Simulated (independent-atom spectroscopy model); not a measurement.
## Simulated characterisation of LiPt₇

Density 19.776 g/cm³ (from a cell in the Crystallography Open Database); formula mass 1370 g/mol; mass fractions Li 0.5 %, Pt 99.5 %.

**Ion backscattering.** Calculated for a thin film: kinematic factor at the mean atomic weight, Rutherford cross section in the laboratory frame with L'Ecuyer screening, area = atoms × cross section. Energy loss, isotope splitting and nuclear resonances are left out, resolution is ideal, and atoms about as light as the ion give no peak.

Conditions: 2 MeV ⁴He ions, scattering angle 165°.

```csv
energy (keV),assignment,relative intensity,kinematic factor,cross section (b/sr)
150,Li,0.0098,0.0750,0.00550
1845,Pt,100.0,0.9225,8.02
```

**Neutron scattering length density.** Calculated from tabulated bound coherent scattering lengths (real part) and cross sections, with absorption scaled as 1/v; nuclear scattering only.

Wavelength 4.75 Å.

| Quantity | Value |
| --- | --- |
| Scattering length density | 5.67 × 10⁻⁶ Å⁻² |
| Critical q | 0.0169 Å⁻¹ |
| Absorption coefficient | 3.27 cm⁻¹ |
| Incoherent coefficient | 0.0159 cm⁻¹ |
| N × coherent cross section (no crystal structure) | 0.707 cm⁻¹ |
| 1/e length, absorption and incoherent | 3.04 mm |
| X-ray scattering length density at Cu Kα (rₑNΣf₁, Henke) | 127 × 10⁻⁶ Å⁻² |
